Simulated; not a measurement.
A plane-wave DFT run (scalar-relativistic PAW potentials unless the input names others): input and command.

```yaml
crystal:
  lattice:
    - [4.4780305523, 0.0, 0.0]
    - [0.0, 4.4780305523, 0.0]
    - [0.0, 0.0, 8.9560611045]
  atoms:
    - { symbol: K, position: [0.555828114, 0.5, 0.25] }
    - { symbol: K, position: [0.555828114, 0.5, 0.75] }
    - { symbol: Ca, position: [-0.008924144, 0.0, 0.0] }
    - { symbol: Ca, position: [-0.008924144, 0.0, 0.5] }
    - { symbol: F, position: [-0.0413138793, 0.5, 0.5] }
    - { symbol: F, position: [-0.0413138793, 0.5, 0.0] }
    - { symbol: F, position: [-0.0413283855, 0.0, 0.25] }
    - { symbol: F, position: [-0.0413283855, 0.0, 0.75] }
    - { symbol: F, position: [0.4865751117, 0.0, 0.5] }
    - { symbol: F, position: [0.4865751117, 0.0, 0.0] }
basis:
  ecutwfc: 420
kpoints:
  mp_grid: { grid: [6, 6, 4] }
hamiltonian:
  xc: pbe
scf:
  occupations: { method: gaussian, width: 0.05 }
  convergence: { dr2_threshold: 1.0e-20 }
  max_iter: 75
output:
  forces: true
  eigenvalues: true
  stress: true
```

```bash
dft run input.yaml --threads 2 --pin off --max-ram 5120MiB --backend cpu --events-out ev --progress --plain --runs-dir out
```

Abridged log:
```
Pseudopotentials: kind: paw
Pseudopotential: K, paw, valence charge 9, recommended cutoff 420 eV (normal)
Pseudopotential: Ca, paw, valence charge 10, recommended cutoff 420 eV (normal)
Pseudopotential: F, paw, valence charge 7, recommended cutoff 420 eV (normal)
Functional definition: PBE
Crystal: 10 atoms, lattice volume = 179.594 Å³
Basis set: ecut = 420 eV, 3493 PW (Γ), exchange–correlation on 60×60×120 points (8 copies of the dense FFT grid, shifted against one another)
Bands: 50, of which v1, the nominal top of the filled ones, is band 40 counted from 1 (39 counted from 0)
Symmetry: 8 space group operations
Space group: Pmm2 (ITA 25), of the structure as read, at distance tolerance 5.6e-5 Å
k-points: 48 of 144 (time reversal used)
Initial density: superposition of atomic densities (neutral atoms: chi_scale 0, normalization atom), corrected by the library's trained network
Initial wavefunctions: pseudopotential atomic-orbital guess
Functional: x = pbe(κ = 0.804, μ = 0.21951497), c = pbe(β = 0.06672455)
SCF iter   1: F=—  HF=-11577.164135 eV  |F-HF|=—  |Δ(HF+E_count)|=         —  Δρ=5.80e-4  dr2=4.65e-4  ethr=1.77e-3  ⟨swp⟩=9.6  Hψ=11537  notcnv=0  defer=3
SCF iter   2: F=—  HF=-11577.166051 eV  |F-HF|=—  |Δ(HF+E_count)|=   1.92e-3  Δρ=3.79e-4  dr2=1.51e-4  ethr=5.81e-7  ⟨swp⟩=2.1  Hψ=4772  notcnv=0  defer=16
SCF iter   3: F=—  HF=-11577.166210 eV  |F-HF|=—  |Δ(HF+E_count)|=   1.59e-4  Δρ=1.41e-4  dr2=4.16e-5  ethr=1.89e-7  ⟨swp⟩=2.0  Hψ=3865  notcnv=0  defer=4
automatic band count: iteration 3 solves 49 bands in place of 50: the levels show a gap, and the empty bands left out lie too high to hold charge; the band table lists the bands solved (type scf.n_extra_bands for more)
SCF iter   4: F=—  HF=-11577.168021 eV  |F-HF|=—  |Δ(HF+E_count)|=   1.81e-3  Δρ=8.97e-5  dr2=1.52e-5  ethr=5.20e-8  ⟨swp⟩=2.0  Hψ=4148  notcnv=0  defer=4
SCF iter   5: F=—  HF=-11577.168034 eV  |F-HF|=—  |Δ(HF+E_count)|=   1.34e-5  Δρ=3.56e-5  dr2=2.35e-6  ethr=1.90e-8  ⟨swp⟩=2.1  Hψ=3640  notcnv=0  defer=4
SCF iter   6: F=—  HF=-11577.168029 eV  |F-HF|=—  |Δ(HF+E_count)|=   5.17e-6  Δρ=1.15e-5  dr2=2.55e-7  ethr=2.94e-9  ⟨swp⟩=2.0  Hψ=3088  notcnv=0  defer=4
SCF iter   7: F=—  HF=-11577.168029 eV  |F-HF|=—  |Δ(HF+E_count)|=   1.49e-7  Δρ=2.57e-6  dr2=1.27e-8  ethr=3.18e-10  ⟨swp⟩=2.0  Hψ=3141  notcnv=0  defer=4
SCF iter   8: F=—  HF=-11577.168029 eV  |F-HF|=—  |Δ(HF+E_count)|=   1.02e-8  Δρ=7.41e-7  dr2=5.91e-10  ethr=1.58e-11  ⟨swp⟩=2.0  Hψ=3550  notcnv=0  defer=4
   ...
SCF iter  14: F=—  HF=-11577.168029 eV  |F-HF|=—  |Δ(HF+E_count)|=    0.00e0  Δρ=1.52e-9  dr2=3.80e-15  ethr=1.33e-16 (applied; sched 1.00e-12)  ⟨swp⟩=2.0  Hψ=3883  notcnv=0  defer=66
SCF iter  15: F=—  HF=-11577.168029 eV  |F-HF|=—  |Δ(HF+E_count)|=    0.00e0  Δρ=4.45e-10  dr2=2.64e-16  ethr=4.75e-18 (applied; sched 1.00e-12)  ⟨swp⟩=2.1  Hψ=4056  notcnv=0  defer=67
SCF iter  16: F=—  HF=-11577.168029 eV  |F-HF|=—  |Δ(HF+E_count)|=  1.82e-12  Δρ=1.25e-10  dr2=2.38e-17  ethr=9.19e-19 (applied; sched 1.00e-12)  ⟨swp⟩=2.0  Hψ=3065  notcnv=0  defer=66
SCF iter  17: F=—  HF=-11577.168029 eV  |F-HF|=—  |Δ(HF+E_count)|=  1.82e-12  Δρ=2.37e-11  dr2=8.77e-19  ethr=9.19e-19 (applied; sched 1.00e-12)  ⟨swp⟩=1.0  Hψ=2286  notcnv=0  defer=66
SCF iter  18: F=—  HF=-11577.168029 eV  |F-HF|=—  |Δ(HF+E_count)|=  1.82e-12  Δρ=6.80e-12  dr2=8.65e-20  ethr=9.19e-19 (applied; sched 1.00e-12)  ⟨swp⟩=1.0  Hψ=2286  notcnv=0  defer=66
SCF iter  19: F=—  HF=-11577.168029 eV  |F-HF|=—  |Δ(HF+E_count)|=    0.00e0  Δρ=5.76e-12  dr2=3.52e-20  ethr=9.19e-19 (applied; sched 1.00e-12)  ⟨swp⟩=1.0  Hψ=2286  notcnv=0  defer=66
SCF iter  20: F=—  HF=-11577.168029 eV  |F-HF|=—  |Δ(HF+E_count)|=    0.00e0  Δρ=3.41e-12  dr2=1.22e-20  ethr=9.19e-19 (applied; sched 1.00e-12)  ⟨swp⟩=1.0  Hψ=2286  notcnv=0  defer=66
SCF iter  21: F=-11577.168029 eV  HF=-11577.168029 eV  |F-HF|=1.82e-12  |Δ(HF+E_count)|=    0.00e0  Δρ=1.92e-12  dr2=3.77e-21  ethr=1.00e-12  ⟨swp⟩=4.4  Hψ=3495  notcnv=0
SCF 1 converged in 21 iterations: F = -11577.168029 eV  dr2 = 3.77e-21
SCF converged after 21 iterations
Free energy (F): -11577.168029 eV
Harris-Foulkes:  -11577.168029 eV  (|F-HF|=1.82e-12)
Internal energy: -11577.168029 eV  (E = F + TS)
E sigma→0 (E₀):  -11577.168029 eV
Fermi energy:    4.252854 eV
--- Forces (eV/Å), atoms counted from 1 ---
  atom   1  K     -0.03153061     0.00000000     0.00000000
  atom   2  K     -0.03153061     0.00000000     0.00000000
  atom   3  Ca    -0.01727322     0.00000000     0.00000000
  atom   4  Ca    -0.01727322     0.00000000     0.00000000
  atom   5  F      0.02924913     0.00000000     0.00000000
  atom   6  F      0.02924913     0.00000000     0.00000000
  atom   7  F      0.02930512     0.00000000     0.00000000
  atom   8  F      0.02930512     0.00000000     0.00000000
  atom   9  F     -0.00974901     0.00000000     0.00000000
  atom  10  F     -0.00974901     0.00000000     0.00000000
--- Stress (GPa, compression-positive) ---
        0.615777       0.000000       0.000000
        0.000000       0.177764       0.000000
        0.000000       0.000000       0.177872
  P = ⅓ Tr σ = 0.3238 GPa (3.238 kbar)
```

One setting here is needlessly strict: a threshold far tighter than needed (scf.convergence.dr2_threshold: not typed → 1e-20). It leaves the result as it was and can only cost iterations: the run converged in 21 SCF iterations (reference: 7) with an energy at zero smearing within 0.01 meV/atom of the reference's, pressure 0.32 GPa, largest force 0.032 eV/Å, gap on the mesh 6.16 eV. A reference run from the same start on usual settings converged with pressure 0.32 GPa, largest force 0.032 eV/Å, gap on the mesh 6.16 eV.

The run took 37 s on 2 threads of Arm Neoverse V1 (shared host), peak memory 0.56 GiB.